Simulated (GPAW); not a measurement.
# CaHCl (P4/nmm) in GPAW: reference runs, part 2 of 2

GPAW 26.7.0. The steps go on from the part before.

## Step 3: Single point, PBE (atoms moved at random, drawn with an rms of 0.05 Å)

The input, run.py:

```python
from ase import Atoms
from ase.dft.bandgap import bandgap
from ase.io import write
from ase.units import GPa
from gpaw import GPAW, PW

atoms = Atoms(['Ca', 'Ca', 'Cl', 'Cl', 'H', 'H'],
              cell=[[3.851, 0.0, 0.0],
                    [0.0, 3.851, 0.0],
                    [0.0, 0.0, 6.861]],
              scaled_positions=[[0.502878, 0.004414, 0.855854],
                                [-0.003462, 0.494442, 0.153146],
                                [0.497072, 0.003942, 0.307472],
                                [0.002802, 0.50629, 0.695795],
                                [0.50514, 0.497538, 0.002614],
                                [-0.00228, -0.003498, 0.003258]],
              pbc=True)

calc = GPAW(mode=PW(600),
            xc='PBE',
            kpts={'size': (7, 7, 4), 'gamma': True},
            occupations={'name': 'fermi-dirac', 'width': 0.05},
            nbands=33,
            convergence={'density': 1e-05, 'energy': 1e-05},
            maxiter=150,
            txt='gpaw.txt')
atoms.calc = calc
energy = atoms.get_potential_energy()
forces = atoms.get_forces()
stress = atoms.get_stress()
calc.write('gs.gpw')
write('result.traj', atoms)
print(f'Energy: {energy:.6f} eV')
print('Forces (eV/A):')
print(forces.round(4))
print('Stress (GPa):', (stress / GPa).round(3))
print('Fermi level:', round(calc.get_fermi_level(), 4), 'eV')
print(f'Gap: {bandgap(calc)[0]:.4f} eV, direct: {bandgap(calc, direct=True)[0]:.4f} eV')
```

Potentials or basis: GPAW PAW data sets (gpaw-data 1.2.1), pw.

On the command line:

```sh
$ OMP_NUM_THREADS=1 python run.py
```

gpaw.txt:

```text
__  _  _
 | _ |_)|_||  |
 |__||  | ||/\| - 26.7.0

Input parameters:
  mode=PW(ecut=600.0),
  convergence={'density': 1e-05, 'energy': 1e-05},
  kpts=MonkhorstPack(size=(7, 7, 4), gamma=True),
  maxiter=150,
  nbands=33,
  occupations=Occupations(name='fermi-dirac', width=0.05),
  xc=XC(name='PBE')

Diagonalizing LCAO Hamiltonian
Converting LCAO to pw mode
   .--------.
  /|        |
 * |        |
 |Cl  Ca    |
 | |        |
 | |        |
 | |        |
 | |        |
 | .-Cl----Ca
 |/    H   /
 *--------*

Atoms  # Å, Bohr magnetons
|   | symbol |         x |         y |        z |    initial magnetic moments |
|---|--------|-----------|-----------|----------|-----------------------------|
| 0 |     Ca |  1.936583 |  0.016998 | 5.872014 | ( 0.0000,  0.0000,  0.0000) |
| 1 |     Ca | -0.013332 |  1.904096 | 1.050735 | ( 0.0000,  0.0000,  0.0000) |
| 2 |     Cl |  1.914224 |  0.015181 | 2.109565 | ( 0.0000,  0.0000,  0.0000) |
| 3 |     Cl |  0.010791 |  1.949723 | 4.773849 | ( 0.0000,  0.0000,  0.0000) |
| 4 |      H |  1.945294 |  1.916019 | 0.017935 | ( 0.0000,  0.0000,  0.0000) |
| 5 |      H | -0.008780 | -0.013471 | 0.022353 | ( 0.0000,  0.0000,  0.0000) |

Unit cell  # Å
| periodic |        x |        y |        z |  lengths |    angles |
|----------|----------|----------|----------|----------|-----------|
|      yes | 3.851000 | 0.000000 | 0.000000 | 3.851000 | 90.000000 |
|      yes | 0.000000 | 3.851000 | 0.000000 | 3.851000 | 90.000000 |
|      yes | 0.000000 | 0.000000 | 6.861000 | 6.861000 | 90.000000 |

Number of symmetries: 1
Symmetry operations  # r_c * U_cc + t_c -> r_c
|   | kind |            matrix            |
|---|------|------------------------------|
| 0 |  E   |  1, 0, 0,  0, 1, 0,  0, 0, 1 |

BZ-sampling:
  Number of BZ points: 196
  Number of IBZ points: 99

  Monkhorst-Pack size: [7, 7, 4]
  Monkhorst-Pack shift: [0.0, 0.0, 0.125]

K-points  # in reciprocal-cell coordinates
|     |                                coordinates |     weight |
|-----|--------------------------------------------|------------|
|   0 | (  0.00000000,   0.00000000,   0.00000000) | 0.00510204 |
|   1 | (  0.00000000,   0.00000000,   0.25000000) | 0.01020408 |
|   2 | (  0.00000000,   0.00000000,   0.50000000) | 0.00510204 |
|   3 | (  0.00000000,   0.14285714,  -0.25000000) | 0.01020408 |
|   4 | (  0.00000000,   0.14285714,   0.00000000) | 0.01020408 |
|   5 | (  0.00000000,   0.14285714,   0.25000000) | 0.01020408 |
|   6 | (  0.00000000,   0.14285714,   0.50000000) | 0.01020408 |
|   7 | (  0.00000000,   0.28571429,  -0.25000000) | 0.01020408 |
|   8 | (  0.00000000,   0.28571429,   0.00000000) | 0.01020408 |
|   9 | (  0.00000000,   0.28571429,   0.25000000) | 0.01020408 |
| ... |                                            |            |
|  98 | (  0.42857143,   0.42857143,   0.50000000) | 0.01020408 |

Plane wave coefficients: 3411
Cutoff: 600.0 eV

Spin-components: 1 (collinear spins)
Bands:           33
Projectors:      26
Spin-degeneracy: 2
Datatype:        complex128

Parallelization:
  kpt:    1
  domain: 1
  band:   1

Density:
  Valence electrons: 36.0
  Components: 1
  Grid points: [24 24 40]
  Charge: 0.0  # |e|

Potential:
  Grid points: [24 24 40]

species:
  Ca:
    name:    Calcium
    Z:       20.0
    valence: 10
    core:    10
    charge:  0.0  # [|e|]
    compensation charges:
      type: gauss
      rc: 0.37  # [Å]
      lmax: 2
    cutoffs:
      filter: 2.10  # [Å]
      core: 1.17  # [Å]
    projectors
    | kind |    occ | energy [eV] | rcut [Å] |
    |------|--------|-------------|----------|
    |   3s |  2.000 |     -47.086 |    1.175 |
    |   4s |  2.000 |      -3.766 |    1.175 |
    |   3p |  6.000 |     -28.008 |    1.154 |
    |    p |        |      -0.797 |    1.154 |
    |    d |        |       0.000 |    0.937 |

    Using partial waves for Ca as LCAO basis

  Cl:
    name:    Chlorine
    Z:       17.0
    valence: 7
    core:    10
    charge:  0.0  # [|e|]
    compensation charges:
      type: gauss
      rc: 0.25  # [Å]
      lmax: 2
    cutoffs:
      filter: 1.40  # [Å]
      core: 1.49  # [Å]
    projectors
    | kind |    occ | energy [eV] | rcut [Å] |
    |------|--------|-------------|----------|
    |   3s |  2.000 |     -20.689 |    0.794 |
    |   3p |  5.000 |      -8.594 |    0.794 |
    |    s |        |       6.523 |    0.794 |
    |    p |        |      18.617 |    0.794 |
    |    d |        |       0.000 |    0.794 |

    Using partial waves for Cl as LCAO basis

  H:
    name:    Hydrogen
    Z:       1.0
    valence: 1
    core:    0
    charge:  0.0  # [|e|]
    compensation charges:
      type: gauss
      rc: 0.15  # [Å]
      lmax: 2
    cutoffs:
      filter: 0.85  # [Å]
      core: 0.53  # [Å]
    projectors
    | kind |    occ | energy [eV] | rcut [Å] |
    |------|--------|-------------|----------|
    |   1s |  1.000 |      -6.494 |    0.476 |
    |    s |        |      20.717 |    0.476 |
    |    p |        |       0.000 |    0.476 |

    Using partial waves for H as LCAO basis

Reference energy: -62156.617580  # eV

eigensolver:
  PPCG
  Converge bands: occupied
  niter=2

density mixing:
  MSR1-Mixer
  Pratt-step length: 0.05
  Maximum mixing coefficient: 0.75
  Old densities: 10
  SVD Regularization: 0.005
  Good broyden scale: 1.0
  Trust region scale: 1.0
  Backstep threshold: 4.0
  History deletion threshold: 6.0
  Fourier metric: weight=20.0, sigma=0.015

occupation numbers:
  Fermi-Dirac:
    width: 0.0500  # eV

poisson solver:
  ecut: 4800.0  # eV

xc functional:
  name: PBE with 2 nearest neighbor stencil

convergence criteria:
[... 6 lines left out ...]
|iter     | |      energy | eigst |  dens |
|---------|-|-------------|-------|-------|
|iter:   1| |  -24.261274 | +0.33 |       |
|iter:   2| |  -24.142353 | -1.38 | -1.18 |
|iter:   3| |  -23.115173 | -1.41 | -1.22 |
|iter:   4| |  -22.995734 | -2.20 | -1.55 |
|iter:   5| |  -22.990990 | -3.20 | -1.94 |
|iter:   6| |  -22.992658 | -4.16 | -2.27 |
|iter:   7| |  -22.992820 | -5.34 | -2.88 |
|iter:   8| |  -22.992828c| -6.66 | -3.63 |
|iter:   9| |  -22.992829c| -7.73c| -4.04 |
|iter:  10| |  -22.992830c| -7.60c| -4.67 |
|iter:  11| |  -22.992830c| -8.64c| -5.54c|

Converged in 11 steps
Energy contributions relative to reference atoms: (reference = -62156.617580)

Energy contributions:
  Kinetic:          28.242962
  Coulomb:         -22.568029
  Zero:             -1.095577
  External:          0.000000
  Xc:              -27.572186
  Entropy:           0.000000
  Spinorbit:         0.000000
  ----------------------------
  Free energy:     -22.992830
  Extrapolated:    -22.992830

dipole moment: (0.147236, -24.731310, -6.083642)  # |e|*Ang

Fermi level: 5.503
Eigenvalues  # (at kpt = [0.000, 0.000, 0.000])
| band index |      eig [eV] | occ [0-2] |
|------------|---------------|-----------|
|          0 |       -35.743 |     2.000 |
|        ... |               |           |
|         10 |        -1.200 |     2.000 |
|         11 |         1.029 |     2.000 |
|         12 |         1.106 |     2.000 |
|         13 |         1.109 |     2.000 |
|         14 |         1.403 |     2.000 |
|         15 |         1.403 |     2.000 |
[... 8 lines left out ...]
|         24 |         9.119 |     0.000 |
|         25 |         9.917 |     0.000 |
|        ... |               |           |
|         32 |        14.375 |     0.000 |

Gap: 4.295 eV
Transition (v -> c):
  (s=0, k=2, n=17, [0.00, 0.00, 0.50]) -> (s=0, k=2, n=18, [0.00, 0.00, 0.50])
No difference between direct/indirect transitions

Forces  # eV/Ang
|        x |        y |        z |
|----------|----------|----------|
| -0.09091 | -0.13883 | -1.12323 |  # Ca   0
|  0.13269 |  0.12017 |  1.03342 |  # Ca   1
|  0.00875 | -0.05622 |  0.49390 |  # Cl   2
| -0.00098 | -0.04527 | -0.43960 |  # Cl   3
| -0.11154 |  0.09724 |  0.02506 |  # H    4
|  0.06199 |  0.02293 |  0.01055 |  # H    5

Stress tensor  # eV/Ang^3
|         x |         y |         z |
|-----------|-----------|-----------|
| -0.019033 | -0.000002 | -0.002014 |
| -0.000002 | -0.019021 | -0.002203 |
| -0.002014 | -0.002203 | -0.035954 |

# Writing to gs.gpw (mode='')
```

Run time: 3.1 min. Hardware: 1 thread of Arm Neoverse V2, shared host; peak memory 0.43 GiB.

Results:

| Property | Result |
| --- | --- |
| Free energy | -22.9928 eV |
| Pressure | 4.0 GPa |
| Largest force | 1.135 eV/Å |
| Band gap on the k mesh | 4.29 eV, direct |

Forces in eV/Å, atoms in the order of the input:
```
Ca  -0.091 -0.139 -1.123
Ca   0.133  0.120  1.033
Cl   0.009 -0.056  0.494
Cl  -0.001 -0.045 -0.440
H   -0.112  0.097  0.025
H    0.062  0.023  0.011
```

Caveat: an odd mesh through Γ misses points on the zone boundary, where band edges often lie.
